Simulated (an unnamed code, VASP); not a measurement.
## Cd: VASP and the unnamed code over several settings

```
CELL_PARAMETERS angstrom
2.97887 0.00000 0.00000
-1.48944 2.57978 0.00000
0.00000 0.00000 5.61765
ATOMIC_POSITIONS crystal
Cd 0.66667 0.33333 0.75000
Cd 0.33333 0.66667 0.25000
```

Single points on this cell with VASP 6.6.1 and the unnamed code. Each row is one pair of runs. Alike in all rows: spin: off; k mesh: 10 × 10 × 5; VASP's potentials, cutoff: VASP PAW PBE potentials, release 64 (Cd), 520 eV.

```tsv
level	smearing	unnamed code's potentials, cutoff	gap on the k mesh at the Fermi level (eV), VASP	gap on the k mesh at the Fermi level (eV), the unnamed code	pressure (GPa), VASP	pressure (GPa), the unnamed code	largest component of the traceless stress (GPa), VASP	largest component of the traceless stress (GPa), the unnamed code
PBEsol	fermi-dirac, width 0.05 eV	unnamed-code PAW, 420 eV	none	none	-1.2	-1.6	0.55	0.41
PBE+D3(BJ)	fermi-dirac, width 0.01 eV	PseudoDojo standard (PBE files), 1388 eV	none	none	-0.1	-0.3	1.29	1.16
BLYP+D4	fermi-dirac, width 0.1 eV	unnamed-code PAW, 420 eV	none	none	2.7	2.2	0.94	0.75
```

Pressure (GPa): the two programs differ by at most 0.52; largest component of the traceless stress (GPa): the two programs differ by at most 0.193.

A gap of «none» marks a metal or a gap that the smearing closes.

Caveats: pairwise dispersion overbinds metals, which lowers pressure and volume (some rows); the PAW data sets were made with another functional, which shifts forces and pressure a little (VASP); the PAW data sets come from PBE, with cores solved anew for the run's functional, which leaves a small shift of forces and pressure (unnamed code).

Wall times: BLYP+D4 single point in the unnamed code, 0.94 s on 2 threads. Between them, the runs used 1 to 2 threads of various Arm Neoverse and Intel Xeon processors. The times give a sense of scale, and aren't a controlled comparison. The hosts were shared with other jobs. The unnamed code was a development build.
